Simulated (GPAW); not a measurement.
Input of a GPAW 26.7.0 run:

run.py

```python
from ase.filters import FrechetCellFilter
from ase.io import read, write
from ase.optimize import BFGS
from ase.units import GPa
from gpaw import GPAW, PW

atoms = read('FeO.xyz')
atoms.set_initial_magnetic_moments([3.0, 0.0])

calc = GPAW(mode=PW(800),
            xc='PBE',
            kpts={'size': (6, 6, 6), 'gamma': True},
            occupations={'name': 'fermi-dirac', 'width': 0.05},
            nbands=17,
            convergence={'density': 1e-05, 'forces': 0.0001},
            maxiter=150,
            txt='gpaw.txt')
atoms.calc = calc
opt = BFGS(FrechetCellFilter(atoms, scalar_pressure=5 * GPa), trajectory='relax.traj', logfile='-')
done = opt.run(fmax=0.02, steps=60)
calc.write('gs.gpw')
write('result.traj', atoms)
print('Converged:', done)
print('Cell:', atoms.cell.cellpar().round(4))
print('Volume:', round(atoms.get_volume(), 4))
print(atoms.get_scaled_positions().round(5))
```

Contents of FeO.xyz:

```xyz
2
Lattice="1.5176821112 0.8762341755 2.5157945800 -1.5176821112 0.8762341755 2.5157945800 0.0000000000 -1.7524683509 2.5157945800" Properties=species:S:1:pos:R:3 pbc="T T T"
Fe     0.0000000000      0.0000000000      0.0000000000
O      0.0000000000      0.0000000001      3.7736918700
```

Potentials or basis: GPAW PAW data sets (gpaw-data 1.2.1), pw.

Launch:

```console
$ OMP_NUM_THREADS=1 python run.py
```

Q: Estimate the relaxed cell.

A: a = 3.042 Å, b = 3.042 Å, c = 3.042 Å, α = 59.41°, β = 59.41°, γ = 59.41°.

Q: Estimate the space group after relaxing (to 0.05 Å).

A: Fm-3m (No. 225).

Q: What does it give for the site moments?

A: Fe +3.55; O +0.24 μB.

Stress tensor (GPa, compression positive):
```
5.29 0.00 0.00
0.00 5.29 0.00
0.00 0.00 4.68
```

Caveat: the k mesh is coarse (spacing up to 0.42 Å⁻¹), so the values aren't converged; each step starts from the last one's moments, so a moment once lost doesn't come back; the real-space grid changes only in steps as the cell moves; a cell with one magnetic atom can't hold antiferromagnetic order, which such compounds often take.

Run time: the PBE cell relaxation behind this (2 atoms in its input) took 48 s of wall time on one thread of Arm Neoverse V2. The host was shared, so the time is rough.
